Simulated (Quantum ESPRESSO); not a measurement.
**HfPbO3 in Quantum ESPRESSO: the effect of target pressure**

Crystal: HfPbO3.

```xyz
5
Lattice="4.1555 0.0000 0.0000 0.0000 4.1555 0.0000 0.0000 0.0000 4.1555" Properties=species:S:1:pos:R:3 pbc="T T T"
Pb    0.0000    0.0000    0.0000
Hf    2.0777    2.0777    2.0777
O     2.0777    2.0777    0.0000
O     2.0777    0.0000    2.0777
O     0.0000    2.0777    2.0777
```

The cell comes from a database or a generator and needn't be the stable form of this composition.

Alike in all runs:

* Program: Quantum ESPRESSO 7.5
* Task: relaxation of cell and atoms
* Functional: PBEsol
* Potentials or basis: GBRV 1.5 PBEsol
* Cutoff: 707 eV
* Density cutoff: 5633 eV
* k mesh: 7 × 7 × 7
* Occupations: fermi-dirac, width 0.05 eV
* Spin: no spin polarisation

Each run relaxes the cell or the atoms first.

```tsv
target pressure	relaxed volume (Å³/atom)	gap on the mesh (eV)
0 GPa	13.90	2.73
2 GPa	13.76	2.77
5 GPa	13.55	2.82
10 GPa	13.23	2.84
20 GPa	?	?
30 GPa	12.26	2.90
```

Task: What does the run with target pressure 20 GPa give?

Result: Relaxed volume 12.70 Å³/atom; gap on the mesh 2.88 eV.

Worked out: In Murnaghan's law V^(-B') rises as a straight line in P. The other rows fit best with B' = 4.1, V0 = 13.90 Å³/atom and B0 = 182 GPa, which gives 12.70 Å³/atom at 20 GPa, against the run's 12.70. A parabola through the other rows of the gap on the mesh, of slope 0.00238 eV per GPa there, gives 2.90 eV, against the run's 2.88.

Caveats: spin-orbit coupling is left out, which as a rule narrows the gap of such compounds by several tenths of an eV; an odd mesh through Γ misses points on the zone boundary, where band edges often lie.

Cost: 6 timed runs behind this (PBEsol cell relaxation; inputs of 5 atoms) took 2 to 2.4 min of wall time each (median 2 min), on 2 MPI ranks of Arm Neoverse V2. Launch command: `OMP_NUM_THREADS=1 mpirun -n 2 pw.x -nk 2 -in pw.in > pw.out`. The hosts were shared, so the times are rough.
